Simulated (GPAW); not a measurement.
Runs of GPAW 26.7.0 on PbO (Litharge). It takes space group P4/nmm (No. 129, tetragonal). Conventional cell: a = 4.016 Å, b = 4.016 Å, c = 5.043 Å, α = 90.00°, β = 90.00°, γ = 90.00°. Pb (site symmetry 4mm) has 4 O at 2.34 Å as nearest neighbours. O (site symmetry -4m2) is surrounded by 4 Pb at 2.34 Å. 

| task | cell | smearing | response ecut | maxiter | response k mesh | response bands | kernels | gap on the mesh (eV) |
| --- | --- | --- | --- | --- | --- | --- | --- | --- |
| dielectric tensor | P4/nmm, 20.34 Å³/atom | fermi-dirac 0.001 eV | 80 eV | 150 | 6 × 6 × 5 | 60 | ["RPA"] | 1.62 |
| single point | P4/nmm, 19.94 Å³/atom | fermi-dirac 0.05 eV | - | 120 | - | - | - | 1.59 |
| dielectric tensor | P4/nmm, 19.54 Å³/atom | fermi-dirac 0.001 eV | 80 eV | 150 | 6 × 6 × 5 | 60 | ["RPA"] | 1.56 |
| dielectric tensor | P4/nmm, 19.94 Å³/atom | fermi-dirac 0.001 eV | 80 eV | 150 | 6 × 6 × 5 | 60 | ["RPA"] | 1.59 |
| dielectric tensor | P4/nmm, 20.74 Å³/atom | fermi-dirac 0.001 eV | 80 eV | 150 | 6 × 6 × 5 | 60 | ["RPA"] | (a) |

Alike in all rows: level PBE; potentials or basis GPAW PAW data sets (gpaw-data 1.2.1), pw; no spin polarisation; k mesh 5 × 5 × 4; cutoff (eV) 650.

**Question.** Estimate the missing entries.

**Answer.** (a) 1.64.

Caveats: spin-orbit coupling is left out, which as a rule narrows the gap of such compounds by several tenths of an eV; an odd mesh through Γ misses points on the zone boundary, where band edges often lie; the long-wavelength limit can be off by a per cent or two (some runs); the cutoff is short for stress and forces, so pressures can be off by a GPa or more (some runs).

A k mesh can miss the band edges, and the runs leave out spin-orbit coupling on Pb.

Timing: 5 timed runs behind this (inputs of 4 atoms) took 85 s to 6.1 min of wall time each (median 5.5 min), on one thread of Intel Xeon at 2.5 GHz (Skylake/Cascade Lake). Among them: PBE single point, 85 s. The hosts were shared, so the times are rough.
